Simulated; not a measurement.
AlGaN2 (P3m1), one atom moved along a line

Theory: DFT LDA, scalar-relativistic, plane waves, PAW. The runs took a 420 eV cutoff, a Γ-centred 12×12×6 mesh and Gaussian smearing (0.05 eV). No spin polarisation. Energies are free energies at this smearing, counted from the undisturbed cell; pressure is positive in compression.

The undisturbed cell (as given, not relaxed at this level; it stands at -5.0 GPa, and it needn't be the usual structure):

```yaml
crystal:
  lattice:
    - [3.14528, 0.00000, 0.00000]
    - [-1.57264, 2.72389, 0.00000]
    - [0.00000, 0.00000, 5.09689]
  atoms:
    - { symbol: Al, position: [0.00000, 0.00000, 0.99926] }
    - { symbol: Ga, position: [0.66667, 0.33333, 0.49717] }
    - { symbol: N, position: [0.66667, 0.33333, 0.11180] }
    - { symbol: N, position: [0.00000, 0.00000, 0.62816] }
```

Atom 3 (N) is moved by x along the Cartesian unit vector (0.000, 1.000, 0.000); the cell and all other atoms stay fixed.

```csv
x (Å),ΔE (meV/cell)
-0.1000,64.1
-0.0750,37.0
-0.0500,16.9
-0.0250,4.3
0.0000,0.0
0.0250,4.6
0.0500,18.9
0.0750,43.9
0.0875,60.6
0.1000,80.3
```

**Question.** Predict the pressure (GPa) at each point.

**Answer.**
```
  x (Å) pressure (GPa)
-0.1000            -4.5
-0.0750            -4.7
-0.0500            -4.9
-0.0250            -5.0
 0.0000            -5.0
 0.0250            -5.0
 0.0500            -4.8
 0.0750            -4.6
 0.0875            -4.5
 0.1000            -4.3
```

Cost: 10 of the runs behind this (LDA single point; inputs of 4 atoms) took 1.8 to 7.3 s of wall time each (median 5.9 s), on 2 threads of Intel Xeon 6975P-C (Granite Rapids) or virtual AMD Turin (Zen 5). Launch command: `dft run input.yaml --threads 2 --pin off --max-ram 5120MiB --backend cpu --events-out ev --progress --plain --runs-dir out`. The hosts were shared with other jobs. The program was a development build.
